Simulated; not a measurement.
TaRu:

```
Ta Ru
1.0
     1.65412   -2.34161    0.00000
     1.65412    2.34161    0.00000
     0.00000    0.00000    4.16242
Ta Ru
1 1
Cartesian
  1.6541 0.0000 2.0812
  0.0000 0.0000 0.0000
```

The cell comes from a database or a generator and needn't be the stable form of this composition.

| Quantity | Value |
| --- | --- |
| Program | unnamed code |
| Task | relaxation of cell and atoms |
| Functional | PBEsol |
| Dispersion | D3(BJ) |
| Potentials or basis | built-in PAW |
| Cutoff | 420 eV (not typed: the program's choice for these potentials) |
| k mesh | 10 × 10 × 7 |
| Occupations | fermi-dirac, width 0.05 eV |
| Spin | no spin polarisation |

At the start: volume 16.12 Å³/atom.

Problem. How do energy, volume and symmetry change on relaxing?

Solution. It ends after 9 steps and the volume is 15.11 Å³/atom (-6.3 %); space group Cmmm (No. 65, to 0.05 Å).

The path:
```
step  energy change (eV)  largest force (eV/Å)  volume (Å³)
   1              0.0000                0.0000        32.24
   2             -0.0384                0.0000        28.78
   3             -0.1033                0.0000        30.40
   4             -0.1043                0.0000        30.25
   5             -0.1044                0.0000        30.23
   6             -0.1044                0.0000        30.23
   7             -0.1044                0.0000        30.22
   8             -0.1044                0.0000        30.22
   9             -0.1038                0.0000        30.22
```

Final structure:
```cif
data_structure
_symmetry_space_group_name_H-M 'P 1'
_symmetry_Int_Tables_number 1
_cell_length_a 2.7852
_cell_length_b 2.7852
_cell_length_c 4.1202
_cell_angle_alpha 90.000
_cell_angle_beta 90.000
_cell_angle_gamma 108.972
_cell_volume 30.22
loop_
_atom_site_label
_atom_site_type_symbol
_atom_site_fract_x
_atom_site_fract_y
_atom_site_fract_z
_atom_site_occupancy
Ta1 Ta 0.50000 0.50000 0.50000 1
Ru1 Ru 0.00000 0.00000 0.00000 1
```

Caveat: the plane-wave basis is chosen anew once the cell has moved, so the energies of steps on either side of that aren't comparable; pairwise dispersion overbinds metals, which lowers pressure and volume; the PAW data sets come from PBE, with cores solved anew for the run's functional, which leaves a small shift of forces and pressure.

Time and hardware: the PBEsol+D3(BJ) cell relaxation behind this (2 atoms in its input) took 20 s (wall time) on 2 threads of Arm Neoverse V1, with a peak memory of 0.37 GiB. Command: `dft run input.yaml --threads 2 --pin off --max-ram 5632MiB --backend cpu --events-out ev --progress --plain --runs-dir out`. The host was shared, and the program was a development build.
